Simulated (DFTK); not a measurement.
Crystal: TiAu.

```
CELL_PARAMETERS angstrom
3.25400 0.00000 0.00000
0.00000 3.25400 0.00000
0.00000 0.00000 3.25400
ATOMIC_POSITIONS crystal
Au 0.00000 0.00000 0.00000
Ti 0.50000 0.50000 0.50000
```

Measurements of this composition are mostly on another form, of space group No. 51.

```yaml
Program: DFTK 0.8.2
Task: single point
Functional: PBEsol
Potentials_or_basis: dojo.nc.sr.pbesol.v0_4_1.standard.upf (PBEsol)
Cutoff: 1143 eV
k_mesh: 8 × 8 × 8
Occupations: fermi-dirac, width 0.05 eV
Spin: no spin polarisation
```

On this cell: pressure -5.1 GPa; largest force zero by symmetry; band gap on the k mesh none (metal or under the smearing width).

The same run follows on a disturbed copy (atoms moved at random, drawn with an rms of 0.05 Å):

```
CELL_PARAMETERS angstrom
3.25400 0.00000 0.00000
0.00000 3.25400 0.00000
0.00000 0.00000 3.25400
ATOMIC_POSITIONS crystal
Au 0.00425 0.98622 0.00739
Ti 0.50773 0.50290 0.50176
```

What changes?

The energy (extrapolated to zero smearing) moves by +1.9 meV/atom; pressure -5.0 GPa; largest force 0.135 eV/Å; band gap on the k mesh none (metal or under the smearing width).

Forces on the atoms (eV/Å):
```
Au   0.027  0.125 -0.044
Ti  -0.027 -0.125  0.043
```

Stress tensor (GPa, compression positive):
```
-4.98  0.03 -0.01
 0.03 -5.00 -0.05
-0.01 -0.05 -4.99
```

Of two timed runs behind this (PBEsol single point; inputs of 2 atoms), the shorter took 2.5 min of wall time and the longer 26 min, on one thread of Intel Xeon Platinum 8375C (Ice Lake) or Intel Xeon at 2.7 GHz. Launch command: `julia --threads=1 run.jl`. The hosts were shared with other jobs, which can slow a run.
